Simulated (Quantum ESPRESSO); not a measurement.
# TiSeS in Quantum ESPRESSO: a series of runs, part 3 of 3

Quantum ESPRESSO 7.5. The steps go on from the part before.

## 5. Work function, BLYP

pw.in

```
&CONTROL
  calculation = 'scf'
  prefix = 'pwscf'
  outdir = './tmp'
  pseudo_dir = './pseudo'
  tprnfor = .true.
  disk_io = 'low'
  tefield = .true.
  dipfield = .true.
/
&SYSTEM
  ibrav = 0
  celldm(1) = 8
  nat = 6
  ntyp = 3
  ecutwfc = 70
  nbnd = 33
  input_dft = 'blyp'
  occupations = 'smearing'
  smearing = 'fd'
  degauss = 0.00367493
  edir = 3
  emaxpos = 0.9792
  eopreg = 0.0415
  eamp = 0
/
&ELECTRONS
  conv_thr = 6d-09
  electron_maxstep = 150
  mixing_beta = 0.3
  mixing_mode = 'local-TF'
/
ATOMIC_SPECIES
S     32.0600 S_ONCV_PBE-1.2.upf
Ti    47.8670 Ti_ONCV_PBE-1.2.upf
Se    78.9710 Se_ONCV_PBE-1.2.upf
CELL_PARAMETERS alat
  0.8239838915047   0.0000000000000   0.0000000000000
 -0.4119919457680   0.7135909823476   0.0000000000000
  0.0000000000000   0.0000000000000   5.6933203013439
ATOMIC_POSITIONS crystal
S      0.0000000000    0.0000000000    0.3111748765
Ti     0.3333333300    0.6666666600    0.3663613923
Se     0.6666666700    0.3333333400    0.4323384535
S      0.0000000000    0.0000000000    0.5676615465
Ti     0.3333333300    0.6666666600    0.6228480622
Se     0.6666666700    0.3333333400    0.6888251235
K_POINTS automatic
9 9 1 0 0 0
```

pp_density.in

```
&INPUTPP
  prefix = 'pwscf'
  outdir = './tmp'
  filplot = 'density.dat'
  plot_num = 0
/
&PLOT
  nfile = 1
  filepp(1) = 'density.dat'
  iflag = 3
  output_format = 6
  fileout = 'density.cube'
/
```

pp_potential.in

```
&INPUTPP
  prefix = 'pwscf'
  outdir = './tmp'
  filplot = 'potential.dat'
  plot_num = 11
/
&PLOT
  nfile = 1
  filepp(1) = 'potential.dat'
  iflag = 3
  output_format = 6
  fileout = 'potential.cube'
/
```

pp_elf.in

```
&INPUTPP
  prefix = 'pwscf'
  outdir = './tmp'
  filplot = 'elf.dat'
  plot_num = 8
/
&PLOT
  nfile = 1
  filepp(1) = 'elf.dat'
  iflag = 3
  output_format = 6
  fileout = 'elf.cube'
/
```

Potentials or basis: SG15 PBE 1.2.

Command:

```
$ OMP_NUM_THREADS=1 mpirun -n 2 pw.x -nk 2 -in pw.in > pw.out
$ OMP_NUM_THREADS=1 mpirun -n 1 pp.x -in pp_density.in > pp_density.out
$ OMP_NUM_THREADS=1 mpirun -n 1 pp.x -in pp_potential.in > pp_potential.out
$ OMP_NUM_THREADS=1 mpirun -n 1 pp.x -in pp_elf.in > pp_elf.out
```

pw.out:

```text
This program is part of the open-source Quantum ESPRESSO suite
     for quantum simulation of materials; please cite
         "P. Giannozzi et al., J. Phys.:Condens. Matter 21 395502 (2009);
         "P. Giannozzi et al., J. Phys.:Condens. Matter 29 465901 (2017);
         "P. Giannozzi et al., J. Chem. Phys. 152 154105 (2020);
     in publications or presentations arising from this work. More details at

     Presently no symmetry can be used with electric field

     IMPORTANT: XC functional enforced from input :
     Exchange-correlation= BLYP
                           (   1   3   1   3   0   0   0)
     Any further DFT definition will be discarded
     Please, verify this is what you really want

     K-points division:     npool     =       2
     Subspace diagonalization in iterative solution of the eigenvalue problem:
     a serial algorithm will be used

     G-vector sticks info
     --------------------
     sticks:   dense  smooth     PW     G-vecs:    dense   smooth      PW
     Sum         847     847    253               135933   135933   22705

     Using Slab Decomposition

     bravais-lattice index     =            0
     lattice parameter (alat)  =       8.0000  a.u.
     unit-cell volume          =    1713.9717 (a.u.)^3
     number of atoms/cell      =            6
     number of atomic types    =            3
     number of electrons       =        48.00
     number of Kohn-Sham states=           33
     kinetic-energy cutoff     =      70.0000  Ry
     charge density cutoff     =     280.0000  Ry
     scf convergence threshold =      6.0E-09
[... 120 lines left out ...]

     Adding external electric field

     Computed dipole along edir(3) :
        Dipole                0.0221 Ry au,          0.0561 Debye
        Dipole field          0.0002 Ry au,

        Potential amp.       -0.0141 Ry
        Total length         43.6564 bohr

     Starting wfcs are random

     Self-consistent Calculation

     iteration #  1     ecut=    70.00 Ry     beta= 0.30
     Davidson diagonalization with overlap
     ethr =  1.00E-02,  avg # of iterations = 15.0

     negative rho (up, down):  7.080E-05 0.000E+00
[... 355 lines left out ...]
        Potential amp.       -0.0076 Ry
        Total length         43.6564 bohr

     End of self-consistent calculation

          k = 0.0000 0.0000 0.0000 ( 16975 PWs)   bands (ev):

   -56.4299 -56.4239 -32.7664 -32.7580 -32.7547 -32.7547 -32.7517 -32.7517
   -12.4706 -12.3738 -11.4119 -11.2723  -3.5162  -3.0079  -1.5271  -1.5271
    -1.5071  -1.5071  -0.5828   0.2711   1.4760   1.4760   1.5199   1.5199
     1.6655   1.6655   1.6694   1.6694   2.2525   2.4782   4.7348   4.7349
     4.8117
[... 315 lines left out ...]
   -56.4217 -56.4157 -32.8411 -32.8382 -32.7816 -32.7787 -32.7473 -32.7389
   -11.2434 -11.1795 -10.9736 -10.9249  -3.3936  -3.3244  -2.7879  -2.5930
    -1.7986  -1.6006  -1.5801  -1.4682  -0.6364  -0.4984  -0.4682  -0.3012
     1.7315   1.8329   2.5887   2.6312   2.8575   2.9175   4.1275   4.2518
     4.6798

     the Fermi energy is     1.3330 ev

!    total energy              =    -309.37772166 Ry
     estimated scf accuracy    <          1.6E-09 Ry
     smearing contrib. (-TS)   =      -0.00083333 Ry
     internal energy E=F+TS    =    -309.37688833 Ry

     The total energy is F=E-TS. E is the sum of the following terms:
     one-electron contribution =   -1788.25709503 Ry
     hartree contribution      =     896.18794086 Ry
     xc contribution           =     -45.36070777 Ry
     ewald contribution        =     628.05297257 Ry
     electric field correction =       0.00000104 Ry

     convergence has been achieved in  22 iterations

     Forces acting on atoms (cartesian axes, Ry/au):

     atom    1 type  1   force =     0.00000001   -0.00000004   -0.01438566
     atom    2 type  2   force =    -0.00000007    0.00000001   -0.00630882
     atom    3 type  3   force =     0.00000009    0.00000001    0.01568110
     atom    4 type  1   force =     0.00000001    0.00000003   -0.01018880
     atom    5 type  2   force =    -0.00000000    0.00000003   -0.00638337
     atom    6 type  3   force =    -0.00000004   -0.00000005    0.02158555

     Total force =     0.033214     Total SCF correction =     0.000095

=------------------------------------------------------------------------------=
   JOB DONE.
=------------------------------------------------------------------------------=
```

pp_density.out:

```text
This program is part of the open-source Quantum ESPRESSO suite
     for quantum simulation of materials; please cite
         "P. Giannozzi et al., J. Phys.:Condens. Matter 21 395502 (2009);
         "P. Giannozzi et al., J. Phys.:Condens. Matter 29 465901 (2017);
         "P. Giannozzi et al., J. Chem. Phys. 152 154105 (2020);
     in publications or presentations arising from this work. More details at

     IMPORTANT: XC functional enforced from input :
     Exchange-correlation= BLYP
                           (   1   3   1   3   0   0   0)
     Any further DFT definition will be discarded
     Please, verify this is what you really want

     G-vector sticks info
     --------------------
     sticks:   dense  smooth     PW     G-vecs:    dense   smooth      PW
     Sum         847     847    253               135933   135933   22705

     Using Slab Decomposition

     Adding external electric field

     Computed dipole along edir(3) :
        Dipole                0.0119 Ry au,          0.0302 Debye
        Dipole field          0.0001 Ry au,

        Potential amp.       -0.0076 Ry
        Total length         43.6564 bohr

     Calling punch_plot, plot_num =   0
     Writing data to file  density.dat
     Reading data from file  density.dat

     Writing data to be plotted to file density.cube
     Plot Type: 3D                     Output format: Gaussian cube

=------------------------------------------------------------------------------=
   JOB DONE.
=------------------------------------------------------------------------------=
```

It took 6.4 min on 2 MPI ranks of Arm Neoverse V2, shared host; peak memory 0.78 GiB.

What came out:

- Free energy: -4209.2983 eV
- Largest force: 0.555 eV/Å
- Band gap on the k mesh: none (metal or under the smearing width)
- Dipole across the slab: 0.03 D
- Work function of the upper face: 5.17 eV
- Work function of the lower face: 5.27 eV

Forces on the atoms (eV/Å):
```
S    0.000  0.000 -0.370
Ti   0.000  0.000 -0.162
Se   0.000  0.000  0.403
S    0.000  0.000 -0.262
Ti   0.000  0.000 -0.164
Se   0.000  0.000  0.555
```

Caveat: the potentials were made for another functional, which shifts forces and pressure.

## 6. The runs side by side

| level | gap on the mesh (eV) | largest force (eV/Å) | work function (eV) |
| --- | --- | --- | --- |
| revPBE | none | 0.43 | 5.32 |
| AM05 | none | 0.22 | 5.35 |
| WC | none | 0.23 | 5.43 |
| BLYP | none | 0.55 | 5.17 |

Alike in all rows: task work function; potentials or basis SG15 PBE 1.2; no spin polarisation; cell as given; k mesh 9 × 9 × 1; cutoff (eV) 952; smearing fermi-dirac 0.05 eV.

Every run on the cell as given and a fine mesh finds a metal.

Caveats: the potentials were made for another functional, which shifts forces and pressure.

Total energies depend on the potentials used, so only differences within one code and one set of settings carry meaning.
